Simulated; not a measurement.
# TiAu (P-6m2): relaxation of cell and atoms with PBEsol

Aim: the relaxation of cell and atoms of TiAu with PBEsol.

Program: an electronic-structure code. These are calculated values, not measurements. Logs are shortened: lines on timing, memory, paths and dates and some standing lists are left out, and cuts for length are marked.

**1. Starting point**

The structure is hexagonal, space group P-6m2 (No. 187). The conventional cell has a = 2.986 Å, b = 2.986 Å, c = 4.554 Å, α = 90.00°, β = 90.00°, γ = 120.00°. Au (site symmetry -6m2) is surrounded by 6 Ti at 2.86 Å and 6 Au at 2.99 Å. Ti (site symmetry -6m2) is surrounded by 6 Au at 2.86 Å and 6 Ti at 2.99 Å.

Measurements of this composition are mostly on another form, of space group No. 51.

**2. Relaxation of cell and atoms, PBEsol, target pressure 30 GPa, at which the enthalpy is minimised**

File input.yaml:

```yaml
crystal:
  lattice:
    - [2.9864759274, 0.0, 0.0]
    - [-1.4932379637, 2.5863640209, 0.0]
    - [0.0, 0.0, 4.554018]
  atoms:
    - { symbol: Au, position: [0.3333333333, 0.6666666667, 0.5] }
    - { symbol: Ti, position: [0.0, 0.0, 0.0] }
hamiltonian:
  xc: pbesol
  pseudopotentials: { kind: paw }
kpoints:
  mp_grid: { grid: [10, 10, 6] }
scf:
  occupations: { method: fermi_dirac, width: 0.05 }
output:
  forces: true
  stress: true
  eigenvalues: true
  write_density: true
  write_potential: true
  elf: true
  volumetric_format: npy
relax:
  f_tol: 0.01
  max_steps: 40
  cell: { stress_tol: 0.05, p_target: 30.0 }
```

Potentials or basis: built-in PAW.

Run with:

```sh
$ dft run input.yaml --threads 2 --pin off --max-ram 5632MiB --backend cpu --events-out ev --progress --plain --runs-dir out
```

Standard output:

```text
Warning: RAYON_NUM_THREADS=2 ignored (pool sized by the plan → 2); use --threads N
Engine: dft, x86_64-unknown-linux-gnu
Pseudopotentials: kind: paw
Pseudopotential: Au, paw, valence charge 19, recommended cutoff 420 eV (normal), Au.paw
Pseudopotential: Ti, paw, valence charge 12, recommended cutoff 420 eV (normal), Ti.paw
Functional definition: PBEsol
  exchange = pbesol_x
  correlation = pbesol_c
Crystal: 2 atoms, lattice volume = 35.176 Å³
Basis set: ecut = 420 eV, 675 PW (Γ), exchange–correlation on 40×40×64 points (8 copies of the dense FFT grid, shifted against one another)
Bands: 20, of which v1, the nominal top of the filled ones, is band 16 counted from 1 (15 counted from 0)
Symmetry: 12 space group operations
Space group: P-6m2 (ITA 187), of the structure as read, at distance tolerance 3.3e-5 Å
k-points: 56 of 600 (time reversal used)
Non-local potential: Au, projectors of the file, l = 0: 3, l = 1: 2, l = 2: 2, l = 3: 1
Non-local potential: Ti, projectors of the file, l = 0: 3, l = 1: 2, l = 2: 3, l = 3: 1
PAW form: soft (Blöchl's): semilocal exchange-correlation on the pseudo side does not see the compensation charge
PAW frozen core: Au, regenerated for the run's functional, and the local potential with it (the file was generated under x = pbe(κ = 0.804, μ = 0.2195149727645171), c = pbe(β = 0.06672455060314922))
PAW frozen core: Ti, regenerated for the run's functional, and the local potential with it (the file was generated under x = pbe(κ = 0.804, μ = 0.2195149727645171), c = pbe(β = 0.06672455060314922))
PAW one-centre angular grid: Au, 590 points (default); XC on 64 Gauss nodes
PAW one-centre angular grid: Ti, 590 points (default); XC on 64 Gauss nodes
Initial density: superposition of atomic densities (neutral atoms: chi_scale 0, normalization atom), corrected by the library's trained network
Initial wavefunctions: pseudopotential atomic-orbital guess
Functional: x = pbesol(κ = 0.804, μ = 0.12345679012345678), c = pbesol(β = 0.046)
SCF iter   1: F=—  HF=-15481.322834 eV  |F-HF|=—  |Δ(HF+E_count)|=         —  Δρ=9.72e-3  dr2=4.27e-2  ethr=1.77e-3  ⟨swp⟩=4.1  Hψ=4285  notcnv=0
preconditioner: auto → none  [metal: Δε(μ)=0.009 eV  Ē_g=5.976 eV  σ=0.050 eV  W_gap=0.04  n_scr=8 (ndim 8)  ℏωp=24.2 eV  f_vac=0.000  D(μ)=3.33/eV (n_scr^D=36)  sad-step TF]
SCF iter   2: F=—  HF=-15481.321016 eV  |F-HF|=—  |Δ(HF+E_count)|=   1.82e-3  Δρ=6.68e-3  dr2=2.80e-2  ethr=1.38e-4  ⟨swp⟩=1.9  Hψ=1668  notcnv=0
SCF iter   3: F=—  HF=-15481.317153 eV  |F-HF|=—  |Δ(HF+E_count)|=   3.86e-3  Δρ=1.43e-3  dr2=6.38e-4  ethr=9.04e-5  ⟨swp⟩=2.0  Hψ=1434  notcnv=0
SCF iter   4: F=—  HF=-15481.317014 eV  |F-HF|=—  |Δ(HF+E_count)|=   1.39e-4  Δρ=4.64e-4  dr2=7.86e-5  ethr=2.06e-6  ⟨swp⟩=2.6  Hψ=2098  notcnv=0
SCF iter   5: F=—  HF=-15481.316985 eV  |F-HF|=—  |Δ(HF+E_count)|=   2.86e-5  Δρ=1.26e-4  dr2=4.39e-6  ethr=2.54e-7  ⟨swp⟩=2.2  Hψ=1400  notcnv=0
SCF iter   6: F=-15481.316984 eV  HF=-15481.316984 eV  |F-HF|=4.44e-8  |Δ(HF+E_count)|=   9.58e-7  Δρ=1.77e-5  dr2=7.53e-8  ethr=3.23e-10  ⟨swp⟩=6.5  Hψ=6866  notcnv=0
SCF 1 converged in 6 iterations: F = -15481.316984 eV  dr2 = 7.53e-8
relax step   1: F+E_penalty+E_count = -15481.31698433 eV  Δ(F+E_penalty+E_count) = +0.000e0 eV  max|allowed force component| = 3.701e-17 eV/Å  Δτ_max = 0.0000 Å  P = -7.264 GPa  Ω = 35.176 Å³  (6 SCF iters, dr2 threshold 1.00e-7 eV, accepted)
Crystal: 2 atoms, lattice volume = 30.302 Å³
Basis set: ecut = 420 eV, 591 PW (Γ), exchange–correlation on 40×40×64 points (8 copies of the dense FFT grid, shifted against one another)
Initial density: handed on by an earlier stage of this run
Initial wavefunctions: those handed on with the density
SCF iter   1: F=—  HF=-15481.667686 eV  |F-HF|=—  |Δ(HF+E_count)|=         —  Δρ=6.91e-2  dr2=3.70e0  ethr=3.10e-3  ⟨swp⟩=4.4  Hψ=4315  notcnv=0
preconditioner: auto → none  [metal: Δε(μ)=0.017 eV  Ē_g=6.092 eV  σ=0.050 eV  W_gap=0.09  n_scr=8 (ndim 8)  ℏωp=26.1 eV  f_vac=0.000  D(μ)=3.51/eV (n_scr^D=42)]
SCF iter   2: F=—  HF=-15481.319802 eV  |F-HF|=—  |Δ(HF+E_count)|=   3.48e-1  Δρ=3.22e-2  dr2=6.73e-1  ethr=3.10e-3  ⟨swp⟩=2.0  Hψ=1753  notcnv=0
SCF iter   3: F=—  HF=-15481.227513 eV  |F-HF|=—  |Δ(HF+E_count)|=   9.23e-2  Δρ=9.57e-3  dr2=7.16e-2  ethr=2.17e-3  ⟨swp⟩=2.0  Hψ=1460  notcnv=0
SCF iter   4: F=—  HF=-15481.217354 eV  |F-HF|=—  |Δ(HF+E_count)|=   1.02e-2  Δρ=1.97e-3  dr2=1.56e-3  ethr=2.31e-4  ⟨swp⟩=1.6  Hψ=1581  notcnv=0
SCF iter   5: F=—  HF=-15481.217196 eV  |F-HF|=—  |Δ(HF+E_count)|=   1.58e-4  Δρ=6.65e-4  dr2=2.14e-4  ethr=5.02e-6  ⟨swp⟩=2.0  Hψ=1558  notcnv=0
SCF iter   6: F=—  HF=-15481.217163 eV  |F-HF|=—  |Δ(HF+E_count)|=   3.37e-5  Δρ=2.70e-4  dr2=4.86e-5  ethr=6.90e-7  ⟨swp⟩=1.0  Hψ=1120  notcnv=0
[... 47 lines left out ...]
iter 4 did not close the SCF: its close was put off for the readings that it lacked (scf_convergence_deferred on its scf_iter line)
SCF iter   4: F=-15481.012840 eV  HF=-15481.012840 eV  |F-HF|=4.09e-9  |Δ(HF+E_count)|=   4.72e-8  Δρ=7.37e-6  dr2=9.68e-9  ethr=1.08e-9  ⟨swp⟩=2.2  Hψ=1582  notcnv=0
iter 5 did not close the SCF: its close was put off for the readings that it lacked (scf_convergence_deferred on its scf_iter line)
SCF iter   5: F=-15481.012840 eV  HF=-15481.012840 eV  |F-HF|=6.18e-11  |Δ(HF+E_count)|=   1.81e-9  Δρ=1.33e-6  dr2=2.95e-10  ethr=3.12e-11  ⟨swp⟩=2.0  Hψ=1932  notcnv=0
SCF iter   6: F=-15481.012840 eV  HF=-15481.012840 eV  |F-HF|=3.64e-12  |Δ(HF+E_count)|=  1.64e-11  Δρ=2.46e-7  dr2=6.22e-12  ethr=1.00e-12  ⟨swp⟩=4.5  Hψ=5463  notcnv=0
SCF 6 converged in 6 iterations: F = -15481.012840 eV  dr2 = 6.22e-12
relax step   6: F+E_penalty+E_count = -15481.01283973 eV  Δ(F+E_penalty+E_count) = -3.995e-3 eV  max|allowed force component| = 3.238e-17 eV/Å  Δτ_max = 0.0000 Å  P = +30.010 GPa  Ω = 28.583 Å³  energy of the carried Pulay correction = +1.246e-3 eV  (6 SCF iters, dr2 threshold 2.00e-7 eV, accepted)
Basis set: ecut = 420 eV, 573 PW (Γ), exchange–correlation on 40×40×60 points (8 copies of the dense FFT grid, shifted against one another)
Initial wavefunctions: pseudopotential atomic-orbital guess (no wavefunctions were taken with the density)
iter 1 solved again at ethr=2.52e-8 eV; its pass at ethr=3.10e-3 eV (dr2=7.82e-6 eV) is discarded
SCF iter   1: F=—  HF=-15481.011220 eV  |F-HF|=—  |Δ(HF+E_count)|=         —  Δρ=3.98e-4  dr2=6.31e-6  ethr=2.52e-8  ⟨swp⟩=3.0  Hψ=7309  notcnv=0
preconditioner: auto → none  [metal: Δε(μ)=0.014 eV  Ē_g=7.345 eV  σ=0.050 eV  W_gap=0.07  n_scr=8 (ndim 8)  ℏωp=26.9 eV  f_vac=0.000  D(μ)=2.61/eV (n_scr^D=34)]
SCF iter   2: F=—  HF=-15481.011220 eV  |F-HF|=—  |Δ(HF+E_count)|=   1.49e-7  Δρ=1.89e-4  dr2=1.33e-6  ethr=2.03e-8  ⟨swp⟩=3.0  Hψ=1931  notcnv=0
SCF iter   3: F=—  HF=-15481.011222 eV  |F-HF|=—  |Δ(HF+E_count)|=   2.25e-6  Δρ=2.92e-5  dr2=8.30e-8  ethr=4.28e-9  ⟨swp⟩=2.0  Hψ=1734  notcnv=0
SCF iter   4: F=—  HF=-15481.011222 eV  |F-HF|=—  |Δ(HF+E_count)|=   1.61e-8  Δρ=5.90e-6  dr2=2.09e-9  ethr=2.68e-10  ⟨swp⟩=2.2  Hψ=1805  notcnv=0
iter 5 did not close the SCF: its close was put off for the readings that it lacked (scf_convergence_deferred on its scf_iter line)
SCF iter   5: F=-15481.011222 eV  HF=-15481.011222 eV  |F-HF|=5.46e-12  |Δ(HF+E_count)|=   2.17e-9  Δρ=3.14e-7  dr2=1.35e-11  ethr=6.74e-12  ⟨swp⟩=2.4  Hψ=2011  notcnv=0
SCF iter   6: F=-15481.011222 eV  HF=-15481.011222 eV  |F-HF|=1.82e-12  |Δ(HF+E_count)|=  3.64e-12  Δρ=5.43e-8  dr2=3.98e-13  ethr=1.00e-12  ⟨swp⟩=4.3  Hψ=4684  notcnv=0
SCF 7 converged in 6 iterations: F = -15481.011222 eV  dr2 = 3.98e-13
relax step   7: F+E_penalty+E_count = -15481.01122193 eV  Δ(F+E_penalty+E_count) = +1.618e-3 eV  max|allowed force component| = 1.850e-17 eV/Å  Δτ_max = 0.0000 Å  P = +30.033 GPa  Ω = 28.583 Å³  stress off target by 3.57e-2 GPa  SCF on the basis re-selected at this cell (its energy is not comparable with the rows above)  (6 SCF iters)
basis re-selected at this cell: Δ(F+E_penalty+E_count) = +1.618e-3 eV, ΔP = +0.022 GPa vs the last step (what re-selecting the basis moved, of the pressure what is left beyond the Pulay correction that the steps carried, after the strain that the cell walked since its last selection, with what the two solves' SCF thresholds leave and, on support functions, any second-order correction that the steps lacked; it is no measure of the basis error at this ecutwfc). The dense FFT grid was sized anew with the basis: this SCF ran on 20×20×30 points, the steps before it on 20×20×32, so part of this shift can come from that change (see relax.cell in the input reference). This SCF's stress stands 3.57e-2 GPa from its target on what of the cell is left free (relax.cell.stress_tol is 5.00e-2 GPa) and its largest allowed force component is 1.85e-17 eV/Å (relax.f_tol is 1.00e-2 eV/Å): within both
SCF converged after 6 iterations
Free energy (F): -15481.011222 eV
Harris-Foulkes:  -15481.011222 eV  (|F-HF|=1.82e-12)
Internal energy: -15480.990286 eV  (E = F + TS)
E sigma→0 (E₀):  -15481.000754 eV
Entropy (-TS):   -0.020936 eV (-10.468 meV/atom)
Fermi energy:    21.314656 eV
--- Per-component energies (eV) ---
  E_band       = -278.019431
  E_kinetic    = 886.464645
  E_local      = -2366.072116  (includes V_loc(G=0)·N_el)
  E_nonlocal   = 85.066443
  E_hartree    = 1026.268943
  E_xc         = -327.919502
  E_vxc        = -402.323396  (∫ρ·V_xc dr)
  E_paw        = -10587.849733  (= ΣΔE_a)
  E_vpaw       = -533.694327  (= ΣTr[D̂ρ^β])
  E_aug_tail   = 0.001422  (compensation charges beyond the density's cutoff)
  E_ewald      = -4197.399251
  E_core_change = 0.448863  (= ΣΔE_core)
  E_smearing   = -0.020936  (= −TS)
  E_closure    = -0.000000  (closes the sum)
  Σ components = -15481.011222   (vs F -15481.011222, Δ=0.00e0)
--- Forces (eV/Å), atoms counted from 1 ---
  atom   1  Au    -0.00000000    -0.00000000     0.00000000
  atom   2  Ti     0.00000000    -0.00000000     0.00000000
  max |Σ_I F_I| component: 1.11e-16 eV/Å
--- Stress (GPa, compression-positive) ---
       30.035693       0.000000       0.000000
       -0.000000      30.035693       0.000000
        0.000000       0.000000      30.026519
  P = ⅓ Tr σ = 30.0326 GPa (300.326 kbar)
--- Band table (eV; the first three rows and the last of 56) ---
  k-point 0: bands = ["-85.4223", "-36.8994", "-36.6221", "-36.6221", "-34.8988", "-11.3911", "-10.7418", "-10.7418", "10.8962", "13.9853", "15.5839", "15.5839", "17.3503", "17.3503", "19.9177", "20.7728", "22.4410", "22.4410", "24.4515", "24.4515"]
  k-point 1: bands = ["-85.4223", "-36.9027", "-36.6221", "-36.6221", "-34.8945", "-11.3997", "-10.7419", "-10.7419", "11.0563", "14.1435", "15.5705", "15.5705", "17.3429", "17.3429", "19.0458", "20.7957", "22.5000", "22.5000", "24.4591", "24.4591"]
  k-point 2: bands = ["-85.4223", "-36.9091", "-36.6221", "-36.6221", "-34.8860", "-11.4168", "-10.7421", "-10.7421", "11.3934", "14.6826", "15.5451", "15.5451", "17.3251", "17.3251", "17.3903", "20.7200", "22.6377", "22.6377", "24.4532", "24.4532"]
  k-point 55: bands = ["-85.4010", "-36.8797", "-36.8531", "-36.8185", "-34.6986", "-11.4883", "-11.3064", "-11.2200", "14.5874", "14.9371", "15.3354", "15.6929", "15.7410", "20.7292", "20.9704", "21.5261", "21.8438", "24.2763", "25.9739", "28.4233"]
--- Relaxed structure (6 steps of the walk, 6 accepted, 1 SCFs on fresh bases) ---
  F+E_penalty+E_count = -15481.01122193 eV   max|allowed force component| = 1.850e-17 eV/Å   (the final SCF, on the basis selected at the relaxed cell)
  cell:  # Å, volume = 28.5833 Å³
    - [2.724569892606503, -1.8724652093611776e-33, 0.0]
    - [-1.3622849463032516, 2.3595467413834714, 0.0]
    - [0.0, 0.0, 4.446163150510627]
  atoms:
    - { symbol: Au, position: [0.3333333333333333, 0.6666666666666666, 0.49999999999999994] }
    - { symbol: Ti, position: [0.0, -2.775557561562891e-17, 0.0] }
```

Run time: 17 s. Hardware: 2 threads of AMD EPYC 7R43 (Zen 3), shared host; peak memory 0.42 GiB.

Results:

| Quantity | Value |
| --- | --- |
| Free energy | -15481.0112 eV |
| Relaxed volume | 14.29 Å³/atom |
| Relaxed cell | a = 2.725 Å, b = 2.725 Å, c = 4.446 Å, α = 90.00°, β = 90.00°, γ = 120.00° |
| Space group after relaxing (to 0.05 Å) | P-6m2 (No. 187) |
| Energy change on relaxing (the enthalpy is what falls) | +152.9 meV/atom |
| Ionic steps | 7 |
| Pressure after relaxing | 30.0 GPa |
| Band gap on the k mesh | none (metal or under the smearing width) |

The path:
```tsv
step	energy change (eV)	largest force (eV/Å)	volume (Å³)
1	0.0000	0.0000	35.18
2	0.0998	0.0000	30.30
3	0.4266	0.0000	28.04
4	0.3254	0.0000	28.48
5	0.3081	0.0000	28.56
6	0.3041	0.0000	28.58
7	0.3058	0.0000	28.58
```

Final structure:
```cif
data_structure
_symmetry_space_group_name_H-M 'P 1'
_symmetry_Int_Tables_number 1
_cell_length_a 2.7246
_cell_length_b 2.7246
_cell_length_c 4.4462
_cell_angle_alpha 90.000
_cell_angle_beta 90.000
_cell_angle_gamma 120.000
_cell_volume 28.58
loop_
_atom_site_label
_atom_site_type_symbol
_atom_site_fract_x
_atom_site_fract_y
_atom_site_fract_z
_atom_site_occupancy
Au1 Au 0.33333 0.66667 0.50000 1
Ti1 Ti 0.00000 0.00000 0.00000 1
```

Levels at points of the mesh, in eV from the Fermi level:
```
             k point  band 13  band 14  band 15  band 16  band 17  band 18  band 19  band 20
  (0.00, 0.00, 0.00)    -3.96    -3.96    -1.40    -0.54     1.13     1.13     3.14     3.14
 (0.00, 0.00, -0.50)    -5.25    -4.00    -4.00    -0.65     1.40     1.40     3.12     3.12
 (0.00, -0.50, 0.00)    -2.59    -2.31    -1.11    -0.69     1.90     3.04     4.48     5.37
(0.00, -0.50, -0.50)    -2.32    -1.98    -1.40     1.13     1.26     2.02     3.65     4.49
```

Caveat: the volume moved by over 15 %; the plane-wave basis is chosen anew once the cell has moved, so the energies of steps on either side of that aren't comparable; the PAW data sets come from PBE, with cores solved anew for the run's functional, which leaves a small shift of forces and pressure. The run has no spin-orbit coupling, so splittings on Au are missing.
